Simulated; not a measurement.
## TlF: pressure against volume

TlF, Fm-3m, a = 5.408 Å. The structure is a COD entry; whether it is the stable form wasn't checked. The program: LDA, PAW, 420 eV, Γ-centred 10×10×10 mesh on 2 atoms, Gaussian smearing 0.02 eV; no spin polarisation. Shape and atoms are relaxed at each volume; pressure is positive in compression.

```
V (Å³/atom) P (GPa)
     18.588     3.52
     19.181     1.59
     19.774    -0.01
     20.367        ?
     20.960    -2.45
```

**Question.** Take V0 = 19.774 Å³/atom, count pressures from its P0 = -0.01 GPa, fit the third-order Birch–Murnaghan form to the other rows, and predict the missing pressure.

**Answer.** With the Eulerian strain f = ½[(V0/V)^(2/3) − 1] and y = (P − P0)/[3f(1 + 2f)^(5/2)], the form is the line y = B0 + 1.5 B0 (B0′ − 4) f. Rows (f, y): 0.02105, 50.4; 0.01025, 49.5; -0.01904, 47.1. Means f = 0.004087, y = 49.000; Σ(Δf)² = 0.0008606, ΣΔfΔy = 0.07077; the slope is their ratio. y = 48.66 + 82.24 f GPa, so B0 = 48.7 GPa and B0′ = 4 + 2 × (82.24)/(3 × 48.66) = 5.13. At V = 20.367, f = -0.00975, y = 47.86 and P = -1.34 GPa. The run gave -1.34 GPa, the same to the digits shown.

Spin–orbit coupling is left out, which can shift energies with elements as heavy as these.

Cost: 5 runs of about 1.1 core-minutes in all, on Arm Neoverse V1 (shared hosts).